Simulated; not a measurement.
Sn2S3, one structure, two calculations

Cell: an entry of the Crystallography Open Database (COD), ions relaxed with PBE at fixed cell.

```cif
data_Sn2S3
_symmetry_space_group_name_H-M 'Pnma'
_symmetry_Int_Tables_number 62
_cell_length_a 8.8640
_cell_length_b 3.7470
_cell_length_c 14.0200
_cell_angle_alpha 90.000
_cell_angle_beta 90.000
_cell_angle_gamma 90.000
loop_
_atom_site_label
_atom_site_type_symbol
_atom_site_symmetry_multiplicity
_atom_site_Wyckoff_symbol
_atom_site_fract_x
_atom_site_fract_y
_atom_site_fract_z
Sn1 Sn 4 c 0.1663 0.2500 0.9478
Sn5 Sn 4 c 0.4902 0.7500 0.8303
S9 S 4 c 0.2891 0.2500 0.7857
S13 S 4 c 0.9806 0.7500 0.8919
S17 S 4 c 0.3426 0.7500 0.0059
```

One atom of each set is listed.

First run. Method: Kohn–Sham DFT, PBE, plane waves and PAW, scalar-relativistic, 420 eV cutoff, Γ-centred 4×9×3 k-points, Fermi–Dirac smearing 0.02 eV.

| site | V_zz (10²¹ V/m²) | η |
| --- | --- | --- |
| Sn1 | -2.77 | 0.73 |
| Sn5 | -12.22 | 0.73 |
| S9 | 5.27 | 0.05 |
| S13 | -3.75 | 0.31 |
| S17 | -5.61 | 0.90 |

Second run. The same atoms and settings, except that spin–orbit coupling is included (fully relativistic PAW files).

Problem. What does the second run give?

Solution. 

| site | V_zz | η | change of V_zz |
| --- | --- | --- | --- |
| Sn1 | -2.76 | 0.73 | +0.01 |
| Sn5 | -12.30 | 0.73 | -0.08 |
| S9 | 5.26 | 0.06 | -0.01 |
| S13 | -3.76 | 0.31 | -0.01 |
| S17 | -5.59 | 0.90 | +0.02 |

The largest change of V_zz is on Sn5, from -12.22 to -12.30. In per cent, |V_zz| changes by -1 to +1 on Sn, 0 on S (all sites that start above 0.5).

Run times: of two timed runs behind this (inputs of 20 atoms), the shorter took 2.9 min of wall time and the longer 9.4 min, on 4 threads of Arm Neoverse V1. Launch command: `dft run input.yaml --threads 4 --pin off --max-ram 8192MiB --backend cpu --events-out ev --progress --plain --runs-dir out`. The hosts were shared, so the times are rough. The program was a development build.
